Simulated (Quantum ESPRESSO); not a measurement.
KNbO3, 5 atoms in the cell. It takes space group P4mm (No. 99, tetragonal). Conventional cell: a = 3.996 Å, b = 3.996 Å, c = 4.063 Å, α = 90.00°, β = 90.00°, γ = 90.00°. Nb (site symmetry 4mm) has 5 O at 1.85 to 2.00 Å as nearest neighbours. K (site symmetry 4mm) has 12 O at 2.79 to 2.91 Å as nearest neighbours. O (site symmetry 2mm) has 2 Nb at 2.00 Å as nearest neighbours. O (site symmetry 4mm) is surrounded by 1 Nb at 1.85 Å. Measurements of this composition are mostly on another form, of space group No. 38.

```yaml
Program: Quantum ESPRESSO 7.5
Task: Berry-phase polarisation
Functional: LDA
Potentials_or_basis: PseudoDojo 0.4.1 SR LDA standard
Cutoff: 1143 eV
Density_cutoff: 4572 eV
k_mesh: 3 × 3 × 3
Occupations: fermi-dirac, width 0.05 eV
Spin: no spin polarisation
Form_of_the_LDA_correlation: PW92
Mixing_beta: 0.5
Most_SCF_iterations: 120
SCF_threshold: 1e-09 Ry
k_points_per_string: 8 × 8 × 8
```

Potentials or basis: PseudoDojo 0.4.1 SR LDA standard.

Launch:

```bash
$ OMP_NUM_THREADS=1 pw.x -in pw.in > pw.out
$ OMP_NUM_THREADS=1 pw.x -in relax.in > relax.out
$ OMP_NUM_THREADS=1 pw.x -in scf2.in > scf2.out
$ OMP_NUM_THREADS=1 pw.x -in berry1.in > berry1.out
$ OMP_NUM_THREADS=1 pw.x -in berry2.in > berry2.out
$ OMP_NUM_THREADS=1 pw.x -in berry3.in > berry3.out
```

Hardware: 1 thread of Arm Neoverse V1, on a shared host.

Problem. How long does it take, and how much memory?

Solution. Wall time 5.1 min on 1 thread of Arm Neoverse V1 (shared host), peak memory 0.1 GiB. Counts: scf iterations 94, k pools 1, bands 28, ion steps 11, k points 6, g dense 45553.
